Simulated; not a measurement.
# AuCu3-type ThPb₃

**What was measured.** A cell as deposited of cubic ThPb3 (space group Pm-3m), temperature not stated, from the Crystallography Open Database (1983), has a = 4.859 Å and 28.68 Å³/atom.

The computed numbers are results of HSE06, scalar-relativistic (no spin polarisation) in a plane-wave PAW code at 420 eV, Γ-centred 4×4×4 mesh, 0.05 eV Gaussian smearing; PAW files: the program's generated set soft_2.

```cif
data_structure
_symmetry_space_group_name_H-M 'P 1'
_symmetry_Int_Tables_number 1
_cell_length_a 4.8959
_cell_length_b 4.8959
_cell_length_c 4.8959
_cell_angle_alpha 90.000
_cell_angle_beta 90.000
_cell_angle_gamma 90.000
_cell_volume 117.35
loop_
_atom_site_label
_atom_site_type_symbol
_atom_site_fract_x
_atom_site_fract_y
_atom_site_fract_z
_atom_site_occupancy
Th1 Th 0.00000 0.00000 0.00000 1
Pb1 Pb 0.00000 0.50000 0.50000 1
Pb2 Pb 0.50000 0.50000 0.00000 1
Pb3 Pb 0.50000 0.00000 0.50000 1
```

The start was a prototype's sites filled with these elements; the Crystallography Open Database holds the compound in this structure.

The cell above was scaled in volume, its shape and atoms being fixed by the lattice's symmetry. Energies are counted from the cell above.

The volume is at zero pressure for this level.

| V (Å³/atom) | ΔE (meV/atom) | P (GPa) |
| --- | --- | --- |
| 28.16 | 8.2 | 2.4 |
| 28.75 | 2.1 | 1.1 |
| 29.34 | 0.0 | 0.0 |
| 29.93 | 1.8 | -1.2 |
| 30.51 | 7.9 | -2.2 |

Problem. Can a bulk modulus be trusted from these points?

Solution. No. The energies are smooth (scatter 0.02 meV/atom), but the fit's B0′ of -1.7 is out of the usual range: the curve is too flat or too lopsided over this range, or mesh noise enters, and a third-order form can't fix it.

**Comparison.** The computed cell (4.896 Å, 29.34 Å³/atom) differs from the database's by +2.3 % in volume, about +0.8 % in length. The static lattice lacks zero-point motion and thermal expansion, so this level's own overestimate is larger than the figure. Spin–orbit coupling, left out, also moves the volume of such heavy elements' compounds.

For elements this heavy, spin–orbit coupling would shift levels and gaps; it isn't included here. Pressures of hybrids are less tightly converged. For a metal under a hybrid functional this mesh is coarse.

Cost: 5 of the runs behind this (HSE06 single point; inputs of 4 atoms) took 29 s to 3.3 min of wall time each (median 30 s), on 4 threads of Arm Neoverse V1. Launch command: `dft run input.yaml --threads 4 --pin off --max-ram 8192MiB --backend cpu --events-out ev --progress --plain --runs-dir out`. The hosts were shared with other jobs. The program was a development build.
